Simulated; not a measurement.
## ZrO2: the effect of functional

The system is ZrO2.

```
CELL_PARAMETERS angstrom
0.00000 2.59499 2.59499
2.59499 0.00000 2.59499
2.59499 2.59499 0.00000
ATOMIC_POSITIONS crystal
Zr 0.00000 0.00000 0.00000
O 0.75000 0.75000 0.75000
O 0.25000 0.25000 0.25000
```

Measurements of this composition are mostly on another form, of space group No. 14.

The cell isn't the ideal one: volume scaled by 1.06.

Alike in all runs:

| Item | Value |
| --- | --- |
| Program | unnamed code |
| Task | single point |
| Potentials or basis | all-electron LAPW, scalar-relativistic |
| Basis error allowed | 0.002 eV/atom |
| k mesh | 9 × 9 × 9 |
| Occupations | fermi-dirac, width 0.05 eV |
| Spin | no spin polarisation |

Q: One run gave: gap on the mesh 3.18 eV; pressure -16.0 GPa. Which functional did it use?
A. r2SCAN
B. PBEsol
C. LDA

A: B.

```csv
functional,cutoff,gap on the mesh (eV),pressure (GPa)
LDA,278 eV (chosen from the basis error),3.14,-21.2
PBEsol,279 eV (chosen from the basis error),3.18,-16.0
r2SCAN,279 eV (chosen from the basis error),3.75,-13.5
```

Caveats: an odd mesh through Γ misses points on the zone boundary, where band edges often lie.

Wall time of the runs with 3 atoms in the input: LDA single point, 6.1 s; PBEsol single point, 6.3 s; r2SCAN single point, 8 s. They ran on 2 threads of Arm Neoverse V1. This isn't a like-for-like benchmark. The hosts were shared with other jobs. The program was a development build.
